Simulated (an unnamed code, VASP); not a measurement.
This is a calculation of HgS for the unnamed code.

The input input.yaml:

```yaml
crystal:
  lattice:
    - [0.0, 2.92585, 2.92585]
    - [2.92585, 0.0, 2.92585]
    - [2.92585, 2.92585, 0.0]
  atoms:
    - { symbol: Hg, position: [0.0, 0.0, 0.0] }
    - { symbol: S, position: [0.75, 0.75, 0.75] }
hamiltonian:
  xc: pbe
  pseudopotentials: { kind: paw }
kpoints:
  mp_grid: { grid: [8, 8, 8] }
scf:
  occupations: { method: gaussian, width: 0.029 }
output:
  forces: true
  stress: true
  eigenvalues: true
```

Potentials or basis: unnamed-code PAW.

Command:

```console
$ dft run input.yaml --threads 2 --pin off --max-ram 5632MiB --backend cpu --events-out ev --progress --plain --runs-dir out
```

Problem. Translate it to VASP 6.6.1. Potentials there: VASP PAW PBE potentials, release 64 (Hg, S).

Solution. As run (the cutoff follows the program's own potentials):

The input INCAR:

```
SYSTEM = HgS
PREC     = Accurate       ! precision mode
ENCUT    = 520            ! plane-wave cutoff, eV
EDIFF    = 1E-6           ! SCF threshold, eV
ISMEAR   = 0              ! smearing method
SIGMA    = 0.028999999999999998 ! smearing width, eV
LREAL    = .False.        ! projectors in reciprocal space
LASPH    = .True.         ! aspherical terms in the spheres
NELM     = 60             ! most SCF steps
ALGO     = Normal         ! electronic algorithm
ISIF     = 2              ! what is computed and relaxed
LWAVE    = .False.        ! write WAVECAR
LCHARG   = .False.        ! write CHGCAR
GGA      = PE             ! functional
NBANDS   = 16             ! bands
```

The input KPOINTS:

```
Automatic mesh
0
Gamma
  8 8 8
  0 0 0
```

The input POSCAR:

```
HgS
1.0
    0.0000000000      2.9258500000      2.9258500000
    2.9258500000      0.0000000000      2.9258500000
    2.9258500000      2.9258500000      0.0000000000
Hg S
1 1
Direct
    0.0000000000      0.0000000000      0.0000000000
    0.7500000000      0.7500000000      0.7500000000
```

Potentials or basis: VASP PAW PBE potentials, release 64 (Hg, S).

Run with:

```console
$ cat potpaw_PBE.64/Hg/POTCAR potpaw_PBE.64/S/POTCAR > POTCAR
$ mpirun -np 1 vasp_std > vasp.out
```

Both were run:

|  | VASP | unnamed code | unnamed code less VASP |
| --- | --- | --- | --- |
| gap on the k mesh at the Fermi level (eV) | none | none | - |
| pressure (GPa) | 4.6 | 4.3 | -0.32 |

A gap of «none» marks a metal or a gap that the smearing closes. The two sets of potentials don't hold the same shells in valence.

Spin-orbit coupling is left out, which matters for the levels of Hg.

How long it took:

|  | unnamed code | VASP |
| --- | --- | --- |
| wall time | 2 s | not given |
| run on | 2 threads | 1 core |
| processor | Intel Xeon at 2.5 GHz (Skylake/Cascade Lake) | AMD EPYC 7R43 (Zen 3) |
| launch command | `dft run input.yaml --threads 2 --pin off --max-ram 5632MiB --backend cpu --events-out ev --progress --plain --runs-dir out` | `mpirun -np 1 vasp_std > vasp.out` |

Each time is that of a single run on a shared host, so it is rough. A run may also have computed things that aren't shown. The unnamed code was a development build.
